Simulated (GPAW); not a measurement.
Crystal: SiRu.

```
Ru Si
1.0
     2.91612    0.00000    0.00000
     0.00000    2.91612    0.00000
     0.00000    0.00000    2.91612
Ru Si
1 1
Direct
  0.00000 0.00000 0.00000
  0.50000 0.50000 0.50000
```

The cell comes from a database or a generator and needn't be the stable form of this composition.

| Item | Value |
| --- | --- |
| Program | GPAW 26.7.0 |
| Task | single point |
| Functional | PBEsol |
| Potentials or basis | PAW data sets generated in the run's folder for this functional |
| Cutoff | 600 eV |
| Basis | pw |
| k mesh | 9 × 9 × 9 |
| Occupations | fermi-dirac, width 0.05 eV |
| Spin | no spin polarisation |

On this cell: pressure -0.2 GPa; largest force zero by symmetry; band gap on the k mesh none (metal or under the smearing width).

The same run follows on a disturbed copy (atoms moved at random, drawn with an rms of 0.05 Å):

```
Ru Si
1.0
     2.91612    0.00000    0.00000
     0.00000    2.91612    0.00000
     0.00000    0.00000    2.91612
Ru Si
1 1
Direct
  0.99324 0.98727 0.99249
  0.49619 0.51272 0.50974
```

Problem. What changes?

Solution. The energy (extrapolated to zero smearing) moves by +10.3 meV/atom; pressure 0.5 GPa; largest force 0.460 eV/Å; band gap on the k mesh none (metal or under the smearing width).

Forces on the atoms (eV/Å):
```
Ru   0.044  0.378  0.258
Si  -0.044 -0.378 -0.258
```

Stress tensor (GPa, compression positive):
```
0.62 0.17 0.11
0.17 0.44 0.98
0.11 0.98 0.54
```

Timing: of two timed runs behind this (PBEsol single point; inputs of 2 atoms), the shorter took 32 s of wall time and the longer 3.7 min, on one thread of Intel Xeon at 2.5 GHz (Skylake/Cascade Lake). The hosts were shared, so the times are rough.
